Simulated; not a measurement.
# MoRh3: properties of a relaxed candidate, part 2 of 3

Aim: for this structure of MoRh3, compute bands, density of states and charges, tighten the relaxation, test it by its phonons and get its elastic tensor.

DFT PBE, scalar-relativistic, plane waves, PAW. Earlier steps stand in the parts before.

### 3 Tight relaxation for the response runs, on the response runs' mesh and smearing

Contents of input.yaml:

```yaml
crystal:
  lattice:
    - [5.4981202621, 0.0, 0.0]
    - [-2.7490601311, 4.76151182, 0.0]
    - [0.0, 0.0, 4.3669814118]
  atoms:
    - { symbol: Mo, position: [0.3333333333, 0.6666666667, 0.25] }
    - { symbol: Mo, position: [0.6666666667, 0.3333333333, 0.75] }
    - { symbol: Rh, position: [0.8330320986, 0.6660641972, 0.25] }
    - { symbol: Rh, position: [0.1669679014, 0.8330320986, 0.75] }
    - { symbol: Rh, position: [0.3339358028, 0.1669679014, 0.25] }
    - { symbol: Rh, position: [0.1669679014, 0.3339358028, 0.75] }
    - { symbol: Rh, position: [0.8330320986, 0.1669679014, 0.25] }
    - { symbol: Rh, position: [0.6660641972, 0.8330320986, 0.75] }
basis:
  ecutwfc: 420
kpoints:
  mp_grid: { grid: [12, 12, 8] }
hamiltonian:
  xc: pbe
scf:
  occupations: { method: fermi_dirac, width: 0.15 }
output:
  forces: true
  stress: true
  eigenvalues: true
relax:
  adjacent_minimum: "off"
  f_tol: 0.001
  max_steps: 60
  cell: { stress_tol: 0.01 }
```

The run is started by

```
dft run input.yaml --threads 1 --pin off --max-ram 2560MiB --backend cpu --events-out ev --progress --plain --runs-dir out
```

The log of the run:

```text
Warning: RAYON_NUM_THREADS=1 ignored (pool sized by the plan → 1); use --threads N
band count auto-derived: 80 (N_el = 130.0; filled up to band 65; 78 by the electrons, moments and atoms)
Engine: dft, aarch64-unknown-linux-gnu
Pseudopotentials: kind: paw
Pseudopotential: Mo, paw, valence charge 14, recommended cutoff 420 eV (normal), Mo.paw
Pseudopotential: Rh, paw, valence charge 17, recommended cutoff 420 eV (normal), Rh.paw
Functional definition: PBE
  parameter kappa = 0.804
  parameter beta = 0.06672455060314922
  exchange = pbe_x(kappa = kappa, mu = beta*pi^2/3)
  correlation = pbe_c(beta = beta)
Crystal: 8 atoms, lattice volume = 114.325 Å³
Basis set: ecut = 420 eV, 2253 PW (Γ), exchange–correlation on 80×80×60 points (8 copies of the dense FFT grid, shifted against one another)
Bands: 80, of which v1, the nominal top of the filled ones, is band 65 counted from 1 (64 counted from 0)
Symmetry: 24 space group operations
Space group: P63/mmc (ITA 194), of the structure as read, at distance tolerance 4.9e-5 Å
k-points: 95 of 1152
Non-local potential: Mo, projectors of the file, l = 0: 3, l = 1: 2, l = 2: 2, l = 3: 1
Non-local potential: Rh, projectors of the file, l = 0: 3, l = 1: 2, l = 2: 2, l = 3: 1
PAW form: soft (Blöchl's): semilocal exchange-correlation on the pseudo side does not see the compensation charge
PAW one-centre angular grid: Mo, 590 points (default); XC on 64 Gauss nodes
PAW one-centre angular grid: Rh, 590 points (default); XC on 64 Gauss nodes
Initial density: superposition of atomic densities (neutral atoms: chi_scale 0, normalization atom), corrected by the library's trained network
Initial wavefunctions: pseudopotential atomic-orbital guess
Functional: x = pbe(κ = 0.804, μ = 0.2195149727645171), c = pbe(β = 0.06672455060314922)
SCF iter   1: F=—  HF=-48331.678428 eV  |F-HF|=—  |Δ(HF+E_count)|=         —  Δρ=6.65e-3  dr2=1.62e-2  ethr=1.77e-3  ⟨swp⟩=5.2  Hψ=24486  notcnv=0  defer=13
preconditioner: auto → Kerker (q_TF=auto, 2.787 Å⁻¹)  [metal: Δε(μ)=0.007 eV  Ē_g=5.686 eV  σ=0.150 eV  W_gap=0.01  n_scr=44 (ndim 8)  ℏωp=28.2 eV  f_vac=0.000  D(μ)=6.63/eV (n_scr^D=70)]
SCF iter   2: F=—  HF=-48331.687819 eV  |F-HF|=—  |Δ(HF+E_count)|=   9.39e-3  Δρ=3.76e-3  dr2=5.39e-3  ethr=1.25e-5  ⟨swp⟩=2.0  Hψ=10702  notcnv=0  defer=13
SCF iter   3: F=—  HF=-48331.690258 eV  |F-HF|=—  |Δ(HF+E_count)|=   2.44e-3  Δρ=4.49e-4  dr2=1.73e-4  ethr=4.15e-6  ⟨swp⟩=2.3  Hψ=10837  notcnv=0  defer=13
SCF iter   4: F=—  HF=-48331.690268 eV  |F-HF|=—  |Δ(HF+E_count)|=   1.00e-5  Δρ=1.31e-4  dr2=9.95e-6  ethr=1.33e-7  ⟨swp⟩=1.5  Hψ=8786  notcnv=0  defer=13
SCF iter   5: F=—  HF=-48331.690275 eV  |F-HF|=—  |Δ(HF+E_count)|=   6.24e-6  Δρ=3.44e-5  dr2=9.06e-7  ethr=7.65e-9  ⟨swp⟩=2.3  Hψ=11000  notcnv=0  defer=13
SCF iter   6: F=-48331.690275 eV  HF=-48331.690275 eV  |F-HF|=9.21e-9  |Δ(HF+E_count)|=   4.09e-8  Δρ=7.18e-6  dr2=4.51e-8  ethr=7.69e-11  ⟨swp⟩=5.3  Hψ=24938  notcnv=0
SCF 1 converged in 6 iterations: F = -48331.690275 eV  dr2 = 4.51e-8
relax step   1: F+E_penalty+E_count = -48331.69027476 eV  Δ(F+E_penalty+E_count) = +0.000e0 eV  max|allowed force component| = 1.377e-2 eV/Å  Δτ_max = 0.0000 Å  P = +0.482 GPa  Ω = 114.325 Å³  (6 SCF iters, dr2 threshold 1.00e-7 eV, accepted)
Crystal: 8 atoms, lattice volume = 114.775 Å³
Initial density: handed on by an earlier stage of this run
Initial wavefunctions: those handed on with the density
iter 1 solved again at ethr=6.27e-7 eV; its pass at ethr=3.10e-3 eV (dr2=8.16e-4 eV) is discarded
SCF iter   1: F=—  HF=-48331.690040 eV  |F-HF|=—  |Δ(HF+E_count)|=         —  Δρ=7.41e-4  dr2=8.45e-4  ethr=6.27e-7  ⟨swp⟩=2.2  Hψ=29141  notcnv=0
preconditioner: auto → Kerker (q_TF=auto, 2.786 Å⁻¹)  [metal: Δε(μ)=0.004 eV  Ē_g=5.665 eV  σ=0.150 eV  W_gap=0.01  n_scr=44 (ndim 8)  ℏωp=28.2 eV  f_vac=0.000  D(μ)=6.66/eV (n_scr^D=70)]
SCF iter   2: F=—  HF=-48331.689981 eV  |F-HF|=—  |Δ(HF+E_count)|=   5.96e-5  Δρ=3.39e-4  dr2=1.75e-4  ethr=6.27e-7  ⟨swp⟩=1.0  Hψ=7600  notcnv=0
SCF iter   3: F=—  HF=-48331.689982 eV  |F-HF|=—  |Δ(HF+E_count)|=   1.70e-6  Δρ=5.74e-5  dr2=2.59e-6  ethr=1.35e-7  ⟨swp⟩=1.0  Hψ=7600  notcnv=0
iter 4 did not close the SCF: its close was put off for the readings that it lacked (scf_convergence_deferred on its scf_iter line)
SCF iter   4: F=-48331.689982 eV  HF=-48331.689982 eV  |F-HF|=1.70e-8  |Δ(HF+E_count)|=   4.24e-8  Δρ=1.13e-5  dr2=9.63e-8  ethr=1.99e-9  ⟨swp⟩=2.3  Hψ=10680  notcnv=0
iter 5 did not close the SCF: its close was put off for the readings that it lacked (scf_convergence_deferred on its scf_iter line)
SCF iter   5: F=-48331.689982 eV  HF=-48331.689982 eV  |F-HF|=1.02e-9  |Δ(HF+E_count)|=  9.09e-10  Δρ=3.34e-6  dr2=7.69e-9  ethr=7.40e-11  ⟨swp⟩=2.1  Hψ=13395  notcnv=0
SCF iter   6: F=-48331.689982 eV  HF=-48331.689982 eV  |F-HF|=3.64e-11  |Δ(HF+E_count)|=  2.26e-10  Δρ=5.66e-7  dr2=1.85e-10  ethr=5.91e-12  ⟨swp⟩=1.0  Hψ=18920  notcnv=0
SCF 2 converged in 6 iterations: F = -48331.689982 eV  dr2 = 1.85e-10
relax step   2: F+E_penalty+E_count = -48331.68998218 eV  Δ(F+E_penalty+E_count) = +2.926e-4 eV  max|allowed force component| = 5.210e-3 eV/Å  Δτ_max = 0.0010 Å  P = -0.581 GPa  Ω = 114.775 Å³  energy of the carried Pulay correction = -2.695e-4 eV  (6 SCF iters, dr2 threshold 8.00e-7 eV, rejected (line search))
Crystal: 8 atoms, lattice volume = 114.513 Å³
iter 1 solved again at ethr=2.31e-7 eV; its pass at ethr=3.10e-3 eV (dr2=3.01e-4 eV) is discarded
SCF iter   1: F=—  HF=-48331.690635 eV  |F-HF|=—  |Δ(HF+E_count)|=         —  Δρ=4.18e-4  dr2=3.03e-4  ethr=2.31e-7  ⟨swp⟩=2.2  Hψ=28831  notcnv=0
preconditioner: auto → Kerker (q_TF=auto, 2.787 Å⁻¹)  [metal: Δε(μ)=0.005 eV  Ē_g=5.680 eV  σ=0.150 eV  W_gap=0.01  n_scr=44 (ndim 8)  ℏωp=28.2 eV  f_vac=0.000  D(μ)=6.64/eV (n_scr^D=70)]
SCF iter   2: F=—  HF=-48331.690617 eV  |F-HF|=—  |Δ(HF+E_count)|=   1.88e-5  Δρ=1.91e-4  dr2=6.40e-5  ethr=2.31e-7  ⟨swp⟩=1.0  Hψ=7600  notcnv=0
SCF iter   3: F=—  HF=-48331.690617 eV  |F-HF|=—  |Δ(HF+E_count)|=   6.03e-7  Δρ=3.15e-5  dr2=9.10e-7  ethr=4.93e-8  ⟨swp⟩=1.0  Hψ=7600  notcnv=0
SCF iter   4: F=—  HF=-48331.690620 eV  |F-HF|=—  |Δ(HF+E_count)|=   2.86e-6  Δρ=5.75e-6  dr2=2.58e-8  ethr=7.00e-10  ⟨swp⟩=2.3  Hψ=10363  notcnv=0
SCF iter   5: F=—  HF=-48331.690620 eV  |F-HF|=—  |Δ(HF+E_count)|=  2.33e-10  Δρ=1.69e-6  dr2=2.81e-9  ethr=1.99e-11  ⟨swp⟩=2.4  Hψ=14036  notcnv=0
SCF iter   6: F=—  HF=-48331.690620 eV  |F-HF|=—  |Δ(HF+E_count)|=  1.09e-10  Δρ=3.14e-7  dr2=8.18e-11  ethr=2.16e-12  ⟨swp⟩=2.2  Hψ=10696  notcnv=0
SCF iter   7: F=—  HF=-48331.690620 eV  |F-HF|=—  |Δ(HF+E_count)|=  7.28e-12  Δρ=1.34e-7  dr2=1.12e-11  ethr=1.00e-12  ⟨swp⟩=1.0  Hψ=7600  notcnv=0
SCF iter   8: F=-48331.690620 eV  HF=-48331.690620 eV  |F-HF|=0.00e0  |Δ(HF+E_count)|=  7.28e-12  Δρ=5.62e-8  dr2=1.42e-12  ethr=1.00e-12  ⟨swp⟩=4.7  Hψ=27394  notcnv=0
SCF 3 converged in 8 iterations: F = -48331.690620 eV  dr2 = 1.42e-12
relax step   3: F+E_penalty+E_count = -48331.69061996 eV  Δ(F+E_penalty+E_count) = -3.452e-4 eV  max|allowed force component| = 1.772e-3 eV/Å  Δτ_max = 0.0006 Å  P = +0.033 GPa  Ω = 114.513 Å³  energy of the carried Pulay correction = -1.129e-4 eV  (8 SCF iters, accepted)
Crystal: 8 atoms, lattice volume = 114.527 Å³
iter 1 solved again at ethr=1.88e-9 eV; its pass at ethr=3.10e-3 eV (dr2=2.45e-6 eV) is discarded
SCF iter   1: F=—  HF=-48331.690606 eV  |F-HF|=—  |Δ(HF+E_count)|=         —  Δρ=4.08e-5  dr2=8.44e-7  ethr=1.88e-9  ⟨swp⟩=3.0  Hψ=31680  notcnv=0
SCF iter   2: F=—  HF=-48331.690617 eV  |F-HF|=—  |Δ(HF+E_count)|=   1.18e-5  Δρ=1.94e-5  dr2=1.78e-7  ethr=6.49e-10  ⟨swp⟩=1.0  Hψ=7600  notcnv=0
iter 3 did not close the SCF: its close was put off for the readings that it lacked (scf_convergence_deferred on its scf_iter line)
SCF iter   3: F=-48331.690617 eV  HF=-48331.690617 eV  |F-HF|=1.82e-10  |Δ(HF+E_count)|=   1.61e-8  Δρ=3.23e-6  dr2=5.81e-9  ethr=1.37e-10  ⟨swp⟩=2.1  Hψ=12907  notcnv=0
iter 4 did not close the SCF: its close was put off for the readings that it lacked (scf_convergence_deferred on its scf_iter line)
SCF iter   4: F=-48331.690617 eV  HF=-48331.690617 eV  |F-HF|=1.24e-10  |Δ(HF+E_count)|=  2.40e-10  Δρ=5.94e-7  dr2=3.45e-10  ethr=4.47e-12  ⟨swp⟩=1.7  Hψ=9680  notcnv=0
iter 5 did not close the SCF: its close was put off for the readings that it lacked (scf_convergence_deferred on its scf_iter line)
SCF iter   5: F=-48331.690617 eV  HF=-48331.690617 eV  |F-HF|=0.00e0  |Δ(HF+E_count)|=  1.46e-11  Δρ=2.57e-7  dr2=2.83e-11  ethr=1.00e-12  ⟨swp⟩=1.0  Hψ=7600  notcnv=0
SCF iter   6: F=-48331.690617 eV  HF=-48331.690617 eV  |F-HF|=7.28e-12  |Δ(HF+E_count)|=    0.00e0  Δρ=4.98e-8  dr2=1.63e-12  ethr=1.00e-12  ⟨swp⟩=1.0  Hψ=15581  notcnv=0
SCF 4 converged in 6 iterations: F = -48331.690617 eV  dr2 = 1.63e-12
relax step   4: F+E_penalty+E_count = -48331.69061730 eV  Δ(F+E_penalty+E_count) = +2.662e-6 eV  max|allowed force component| = 1.440e-4 eV/Å  Δτ_max = 0.0001 Å  P = -0.001 GPa  Ω = 114.527 Å³  energy of the carried Pulay correction = -1.213e-4 eV  (6 SCF iters, dr2 threshold 1.71e-8 eV, accepted)
Initial wavefunctions: pseudopotential atomic-orbital guess (no wavefunctions were taken with the density)
iter 1 solved again at ethr=1.82e-7 eV; its pass at ethr=3.10e-3 eV (dr2=2.37e-4 eV) is discarded
SCF iter   1: F=—  HF=-48331.690711 eV  |F-HF|=—  |Δ(HF+E_count)|=         —  Δρ=8.18e-5  dr2=1.66e-7  ethr=1.82e-7  ⟨swp⟩=3.0  Hψ=41804  notcnv=0
SCF iter   2: F=—  HF=-48331.690736 eV  |F-HF|=—  |Δ(HF+E_count)|=   2.45e-5  Δρ=4.16e-5  dr2=4.18e-8  ethr=1.28e-10  ⟨swp⟩=2.1  Hψ=13847  notcnv=0
SCF iter   3: F=—  HF=-48331.690740 eV  |F-HF|=—  |Δ(HF+E_count)|=   4.17e-6  Δρ=1.28e-6  dr2=3.67e-10  ethr=3.21e-11  ⟨swp⟩=1.0  Hψ=7600  notcnv=0
SCF iter   4: F=—  HF=-48331.690740 eV  |F-HF|=—  |Δ(HF+E_count)|=   3.07e-9  Δρ=2.37e-7  dr2=4.44e-11  ethr=1.00e-12  ⟨swp⟩=1.2  Hψ=7621  notcnv=0
iter 5 did not close the SCF: its close was put off for the readings that it lacked (scf_convergence_deferred on its scf_iter line)
SCF iter   5: F=-48331.690740 eV  HF=-48331.690740 eV  |F-HF|=0.00e0  |Δ(HF+E_count)|=  7.28e-12  Δρ=5.95e-8  dr2=2.50e-12  ethr=1.00e-12  ⟨swp⟩=1.0  Hψ=7600  notcnv=0
iter 6 did not close the SCF: its close was put off for the readings that it lacked (scf_convergence_deferred on its scf_iter line)
SCF iter   6: F=-48331.690740 eV  HF=-48331.690740 eV  |F-HF|=7.28e-12  |Δ(HF+E_count)|=    0.00e0  Δρ=7.37e-9  dr2=3.12e-14  ethr=1.00e-12  ⟨swp⟩=1.0  Hψ=7600  notcnv=0
iter 7 did not close the SCF: its close was put off for the readings that it lacked (scf_convergence_deferred on its scf_iter line)
SCF iter   7: F=-48331.690740 eV  HF=-48331.690740 eV  |F-HF|=7.28e-12  |Δ(HF+E_count)|=  7.28e-12  Δρ=1.69e-9  dr2=3.13e-15  ethr=1.00e-12  ⟨swp⟩=1.0  Hψ=7600  notcnv=0
iter 8 did not close the SCF: its close was put off for the readings that it lacked (scf_convergence_deferred on its scf_iter line)
SCF iter   8: F=-48331.690740 eV  HF=-48331.690740 eV  |F-HF|=0.00e0  |Δ(HF+E_count)|=  1.46e-11  Δρ=4.65e-10  dr2=1.48e-16  ethr=1.00e-12  ⟨swp⟩=1.0  Hψ=7600  notcnv=0
SCF iter   9: F=-48331.690740 eV  HF=-48331.690740 eV  |F-HF|=7.28e-12  |Δ(HF+E_count)|=    0.00e0  Δρ=1.75e-10  dr2=2.67e-17  ethr=1.00e-12  ⟨swp⟩=1.7  Hψ=16090  notcnv=0
SCF 5 converged in 9 iterations: F = -48331.690740 eV  dr2 = 2.67e-17
relax step   5: F+E_penalty+E_count = -48331.69073979 eV  Δ(F+E_penalty+E_count) = -1.225e-4 eV  max|allowed force component| = 1.446e-4 eV/Å  Δτ_max = 0.0000 Å  P = -0.001 GPa  Ω = 114.527 Å³  stress off target by 3.26e-3 GPa  SCF on the basis re-selected at this cell (its energy is not comparable with the rows above)  (9 SCF iters)
basis re-selected at this cell: Δ(F+E_penalty+E_count) = -1.225e-4 eV, ΔP = -0.001 GPa vs the last step (what re-selecting the basis moved, of the pressure what is left beyond the Pulay correction that the steps carried, after the strain that the cell walked since its last selection, with what the two solves' SCF thresholds leave and, on support functions, any second-order correction that the steps lacked; it is no measure of the basis error at this ecutwfc). This SCF's stress stands 3.26e-3 GPa from its target on what of the cell is left free (relax.cell.stress_tol is 1.00e-2 GPa) and its largest allowed force component is 1.45e-4 eV/Å (relax.f_tol is 1.00e-3 eV/Å): within both
SCF converged after 9 iterations
Free energy (F): -48331.690740 eV
Harris-Foulkes:  -48331.690740 eV  (|F-HF|=7.28e-12)
Internal energy: -48331.192548 eV  (E = F + TS)
E sigma→0 (E₀):  -48331.441644 eV
Entropy (-TS):   -0.498192 eV (-62.274 meV/atom)
Fermi energy:    21.957556 eV
--- Per-component energies (eV) ---
  E_band       = -656.044979
  E_kinetic    = 4319.945583
  E_local      = -11241.651528  (includes V_loc(G=0)·N_el)
  E_nonlocal   = 2408.203130
  E_hartree    = 3950.186664
  E_xc         = -1699.451393
  E_vxc        = -2130.923733  (∫ρ·V_xc dr)
  E_paw        = -27922.181000  (= ΣΔE_a)
  E_vpaw       = -1911.997070  (= ΣTr[D̂ρ^β])
  E_aug_tail   = 0.005311  (compensation charges beyond the density's cutoff)
  E_ewald      = -18146.249315
  E_smearing   = -0.498192  (= −TS)
  E_closure    = -0.000000  (closes the sum)
  Σ components = -48331.690740   (vs F -48331.690740, Δ=0.00e0)
--- Forces (eV/Å), atoms counted from 1 ---
  atom   1  Mo     0.00000000     0.00000000    -0.00000000
  atom   2  Mo     0.00000000    -0.00000000     0.00000000
  atom   3  Rh    -0.00000000     0.00014462     0.00000000
  atom   4  Rh    -0.00012524     0.00007231    -0.00000000
  atom   5  Rh    -0.00012524    -0.00007231     0.00000000
  atom   6  Rh     0.00000000    -0.00014462    -0.00000000
  atom   7  Rh     0.00012524    -0.00007231     0.00000000
  atom   8  Rh     0.00012524     0.00007231    -0.00000000
  max |Σ_I F_I| component: 6.94e-18 eV/Å
--- Stress (GPa, compression-positive) ---
       -0.003258      -0.000000      -0.000000
        0.000000      -0.003258      -0.000000
       -0.000000      -0.000000       0.002494
  P = ⅓ Tr σ = -0.0013 GPa (-0.013 kbar)
--- Band table (eV; the first three rows and the last of 95) ---
  k-point 0: bands = ["-56.8865", "-56.8257", "-56.8257", "-56.8155", "-56.7910", "-56.7910", "-39.5894", "-39.5873", "-25.0036", "-24.9773", "-24.8685", "-24.8567", "-24.8567", "-24.8343", "-24.8343", "-24.8132", "-24.8132", "-24.7133", "-24.6132", "-24.6132", "-24.5455", "-24.5451", "-24.5202", "-24.5202", "-24.5167", "-24.5167", "-13.6522", "-13.6522", "-13.6373", "-13.6373", "-13.6271", "-13.6124", "14.1283", "15.9758", "16.0440", "16.0440", "16.1099", "16.6080", "16.6080", "16.6732", "16.6732", "16.6999", "16.7711", "18.5953", "18.8785", "18.8785", "19.1921", "19.1921", "19.1967", "19.5047", "19.7215", "19.7215", "19.8975", "19.8975", "19.9079", "19.9079", "19.9519", "19.9519", "20.2830", "20.2830", "20.5001", "20.8236", "22.1827", "22.4898", "22.4971", "22.9851", "23.0195", "23.0195", "23.4147", "23.4147", "23.6291", "23.6291", "23.9822", "23.9822", "25.5150", "25.5150", "26.1876", "27.3572", "27.3572", "27.9326"]
  k-point 1: bands = ["-56.8838", "-56.8244", "-56.8244", "-56.8182", "-56.7924", "-56.7924", "-39.5894", "-39.5875", "-24.9946", "-24.9773", "-24.9009", "-24.9009", "-24.8641", "-24.8303", "-24.8303", "-24.7794", "-24.7794", "-24.7070", "-24.6069", "-24.6069", "-24.5585", "-24.5516", "-24.5207", "-24.5207", "-24.5161", "-24.5161", "-13.6511", "-13.6511", "-13.6373", "-13.6373", "-13.6273", "-13.6141", "14.2926", "16.0212", "16.1124", "16.1124", "16.1426", "16.1426", "16.1790", "16.2847", "17.2637", "17.2637", "17.2834", "18.5933", "18.5933", "18.6898", "18.7033", "19.1363", "19.1363", "19.2571", "19.2571", "19.2844", "19.6814", "19.6814", "19.8603", "19.8603", "20.4620", "20.4620", "20.8223", "21.0271", "21.0271", "21.2766", "22.1147", "22.3536", "22.4466", "22.4879", "23.0433", "23.0433", "23.4002", "23.4002", "23.6206", "23.6206", "23.7538", "23.7538", "25.2624", "25.2624", "25.9109", "27.2202", "27.2202", "27.7457"]
  k-point 2: bands = ["-56.8761", "-56.8259", "-56.8206", "-56.8206", "-56.7961", "-56.7961", "-39.5894", "-39.5879", "-24.9774", "-24.9768", "-24.9365", "-24.9365", "-24.8692", "-24.8692", "-24.8433", "-24.7132", "-24.7132", "-24.6890", "-24.5970", "-24.5970", "-24.5964", "-24.5700", "-24.5220", "-24.5220", "-24.5160", "-24.5160", "-13.6482", "-13.6482", "-13.6374", "-13.6374", "-13.6276", "-13.6182", "14.7568", "15.8717", "15.8717", "16.0218", "16.1482", "16.2804", "16.2804", "16.3513", "17.6968", "17.7395", "17.7395", "17.7861", "17.7861", "17.8802", "19.0208", "19.0576", "19.0576", "19.0944", "19.4229", "19.4229", "19.5795", "19.5795", "19.9903", "19.9903", "20.7899", "20.8103", "20.8103", "21.4614", "21.6395", "21.9781", "21.9781", "22.2993", "22.4615", "22.4854", "23.0588", "23.0588", "23.1825", "23.1825", "23.5282", "23.5282", "23.5916", "23.5916", "24.6043", "24.6043", "25.1371", "26.7927", "26.7927", "27.1499"]
  k-point 94: bands = ["-56.8304", "-56.8304", "-56.8289", "-56.8289", "-56.8084", "-56.8084", "-39.5896", "-39.5896", "-24.9108", "-24.9108", "-24.8938", "-24.8938", "-24.8506", "-24.8506", "-24.7236", "-24.7236", "-24.7224", "-24.7224", "-24.6357", "-24.6357", "-24.6255", "-24.6255", "-24.5702", "-24.5702", "-24.5457", "-24.5457", "-13.6591", "-13.6591", "-13.6548", "-13.6548", "-13.6221", "-13.6221", "16.9352", "16.9352", "16.9978", "16.9978", "17.0455", "17.0455", "17.3510", "17.3510", "17.8920", "17.8920", "18.1740", "18.1740", "18.2618", "18.2618", "18.4011", "18.4011", "18.7101", "18.7101", "18.7394", "18.7394", "18.8933", "18.8933", "19.1243", "19.1243", "20.0119", "20.0119", "20.2983", "20.2983", "20.4715", "20.4715", "20.7228", "20.7228", "21.9616", "21.9616", "22.7292", "22.7292", "23.0530", "23.0530", "23.0933", "23.0933", "23.4102", "23.4102", "24.0891", "24.0891", "24.2855", "24.2855", "29.7565", "29.7565"]
--- Relaxed structure (4 steps of the walk, 3 accepted, 1 SCFs on fresh bases) ---
  F+E_penalty+E_count = -48331.69073979 eV   max|allowed force component| = 1.446e-4 eV/Å   (the final SCF, on the basis selected at the relaxed cell)
  cell:  # Å, volume = 114.5270 Å³
    - [5.499063373926049, 2.8872590720247393e-11, 0.0]
    - [-2.749531686988029, 4.7623285788260885, 0.0]
    - [0.0, 0.0, 4.373206452073907]
  atoms:
    - { symbol: Mo, position: [0.33333333333333337, 0.6666666666666666, 0.25] }
    - { symbol: Mo, position: [0.6666666666666667, 0.3333333333333333, 0.7499999999999999] }
    - { symbol: Rh, position: [0.832960470327026, 0.6659209406540519, 0.25] }
    - { symbol: Rh, position: [0.16703952967297403, 0.8329604703270259, 0.7499999999999999] }
    - { symbol: Rh, position: [0.33407905934594795, 0.16703952967297397, 0.25] }
    - { symbol: Rh, position: [0.167039529672974, 0.33407905934594795, 0.7499999999999999] }
    - { symbol: Rh, position: [0.8329604703270259, 0.16703952967297395, 0.25] }
    - { symbol: Rh, position: [0.6659209406540519, 0.8329604703270259, 0.7499999999999999] }
```

It took 4.6 min on 1 thread of Arm Neoverse V2, shared host; peak memory 0.82 GiB.

Relaxation path:

```csv
step,energy from step 1 (eV/cell),largest force component (eV/Å),pressure (GPa),volume (Å³)
1,0.0000,0.0138,0.48,114.32
2,0.0003,0.0052,-0.58,114.77
3,-0.0003,0.0018,0.03,114.51
4,-0.0003,0.0001,0.00,114.53
5,-0.0005,0.0001,0.00,114.53
```

Step 1 is the start. Step 5 repeats the geometry before it on a plane-wave basis chosen anew for that cell, so its energy need not be comparable with the rows above. Step 2 was tried and not accepted.

|  | before | after | change |
| --- | --- | --- | --- |
| a (Å) | 5.498 | 5.499 | 0.0 % |
| b (Å) | 5.498 | 5.499 | 0.0 % |
| c (Å) | 4.367 | 4.373 | +0.1 % |
| volume (Å³/atom) | 14.29 | 14.32 | +0.2 % |
| shortest distance (Å) | 2.698 | 2.700 | +0.1 % |
| space group (0.01 Å) | P6_3/mmc | P6_3/mmc | same |

Forces and stress were held to the start's 24 operations: a distortion of lower symmetry was not tested.

[end of part 2 of 3]
